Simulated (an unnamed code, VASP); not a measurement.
# TiAl3 in VASP and in the unnamed code

```
Ti Al
1.0
    -1.92267    1.92267    4.31140
     1.92267   -1.92267    4.31140
     1.92267    1.92267   -4.31140
Ti Al
1 3
Direct
  0.00000 0.00000 0.00000
  0.50000 0.50000 0.00000
  0.75000 0.25000 0.50000
  0.25000 0.75000 0.50000
```

The cell comes from a database or a generator and needn't be the stable form of this composition.

Alike in both runs: functional PBE; k mesh 16 × 16 × 16; occupations gaussian, width 0.1 eV; no spin polarisation.

The unnamed code relaxed the structure, and its values are those at the end. VASP's run is a single point on that final structure, the one shown.

|  | VASP | unnamed code |
| --- | --- | --- |
| version | VASP 6.6.1 | unnamed code |
| potentials or method | VASP PAW PBE potentials, release 64 (Ti_sv, Al) | scalar-relativistic, plane waves, PAW |
| plane-wave cutoff (eV) | 520 | 420 |
| valence electrons in the cell | 21 | 21 |

```csv
,VASP,unnamed code,unnamed code less VASP
gap on the k mesh at the Fermi level (eV),none,none,-
pressure (GPa),0.0,0.0,+0.02
```

A gap of «none» marks a metal or a gap that the smearing closes. The functional is the same, so the differences come from potentials, cutoffs and numerics.

Run times:

|  | VASP | unnamed code |
| --- | --- | --- |
| wall time | not given | 71 s |
| run on | 1 core | 1 thread |
| processor | Intel Xeon Platinum 8488C (Sapphire Rapids) | Arm Neoverse V2 |
| launch command | `mpirun -np 1 vasp_std > vasp.out` | `dft run input.yaml --threads 1 --pin off --max-ram 2560MiB --backend cpu --events-out ev --progress --plain --runs-dir out` |

Each run was timed once on a shared host, so it is rough. The unnamed code's time covers its whole relaxation, of 4 steps. The unnamed code was a development build. These times show the scale of the cost.
